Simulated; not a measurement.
AlIr under changes of volume

One of the cells (13.427 Å³/atom); the others are scaled copies at fixed shape and fractional positions:

```
Ir Al
1.0
     2.99455    0.00000    0.00000
     0.00000    2.99455    0.00000
     0.00000    0.00000    2.99455
Ir Al
1 1
Direct
  0.50000 0.50000 0.50000
  0.00000 0.00000 0.00000
```

The cell comes from a database or a generator and needn't be the stable form of this composition.

```yaml
Program: an electronic-structure code
Functional: PBE
Potentials_or_basis: PseudoDojo standard (PBE files)
Cutoff: 925 eV
Density_cutoff: 3701 eV
k_mesh: 9 × 9 × 9
Occupations: fermi-dirac, width 0.05 eV
Spin: no spin polarisation
```

```csv
volume (Å³/atom),energy over the lowest point (meV/atom),pressure (GPa)
12.621,68.53,22.4
12.890,36.74,15.8
13.158,15.43,9.9
13.427,?,?
13.695,0.00,-0.2
13.964,4.01,-4.4
14.232,14.76,-8.2
```

Problem. What does the run at 13.427 Å³/atom give?

Solution. Energy over the lowest point 3.52 meV/atom; pressure 4.6 GPa.

Worked out: A Birch-Murnaghan fit of order 3 (a polynomial in V^(-2/3)) to the other rows has its minimum at 13.68 Å³/atom with B0 = V·E''(V) = 230 GPa and B' = 4.5. It gives 3.51 meV/atom at 13.427 Å³/atom, against the run's 3.52, and -dE/dV = 4.5 GPa, against 4.6.

Energies are extrapolated to zero smearing.

Run times: 7 timed runs behind this (PBE single point; inputs of 2 atoms) took 1.2 to 1.9 s of wall time each (median 1.6 s), on 2 threads of Intel Xeon at 2.7 GHz. Launch command: `dft run input.yaml --threads 2 --pin off --max-ram 5632MiB --backend cpu --events-out ev --progress --plain --runs-dir out`. The hosts were shared, and the program was a development build.
